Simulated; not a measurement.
The system is SrMn2P2.

```
Sr Mn P
1.0
     3.85173    0.00000    0.00000
    -1.92586    3.33569    0.00000
     0.00000    0.00000    7.12575
Sr Mn P
1 2 2
Direct
  0.00000 0.00000 0.00000
  0.33333 0.66667 0.61223
  0.66667 0.33333 0.38777
  0.33333 0.66667 0.29406
  0.66667 0.33333 0.70594
```

The cell is a database's computed one.

```yaml
Program: an electronic-structure code
Task: relaxation of cell and atoms
Functional: PBE
Dispersion: D4
Potentials_or_basis: built-in PAW
Cutoff: "420 eV (not typed: the program's choice for these potentials)"
k_mesh: 8 × 8 × 4
Occupations: fermi-dirac, width 0.05 eV
Spin: collinear spin, ferromagnetic start
Starting_moments: "[0.0, 4.0, 4.0, 0.0, 0.0] μB"
```

At the start: volume 18.31 Å³/atom.

Problem. How do energy, volume and symmetry change on relaxing?

Solution. It ends after 5 steps and the volume is 17.62 Å³/atom (-3.8 %); space group P-3m1 (No. 164, to 0.05 Å); moment 3.84 μB per cell.

Step by step:
| step | energy change (eV) | largest force (eV/Å) | volume (Å³) |
| --- | --- | --- | --- |
| 1 | 0.0000 | 0.0909 | 91.55 |
| 2 | -0.0256 | 0.2351 | 88.43 |
| 3 | -0.0357 | 0.0285 | 88.13 |
| 4 | -0.0358 | 0.0030 | 88.08 |
| 5 | -0.0353 | 0.0031 | 88.08 |

Final structure:
```xyz
5
Lattice="3.7916 0.0000 0.0000 -1.8958 3.2836 0.0000 0.0000 0.0000 7.0743" Properties=species:S:1:pos:R:3 pbc="T T T"
Sr    0.0000    0.0000    0.0000
Mn    0.0000    2.1891    4.3226
Mn    1.8958    1.0945    2.7517
P     0.0000    2.1891    2.0734
P     1.8958    1.0945    5.0010
```

Caveat: the plane-wave basis is chosen anew once the cell has moved, so the energies of steps on either side of that aren't comparable; only a ferromagnetic start was run, and an antiferromagnetic order may lie lower in energy.

The PBE+D4 cell relaxation behind this (5 atoms in its input) took 1.9 min (wall time) on 2 threads of AMD EPYC 7571, with a peak memory of 0.56 GiB. Command: `dft run input.yaml --threads 2 --pin off --max-ram 5632MiB --backend cpu --events-out ev --progress --plain --runs-dir out`. The host was shared, and the program was a development build.
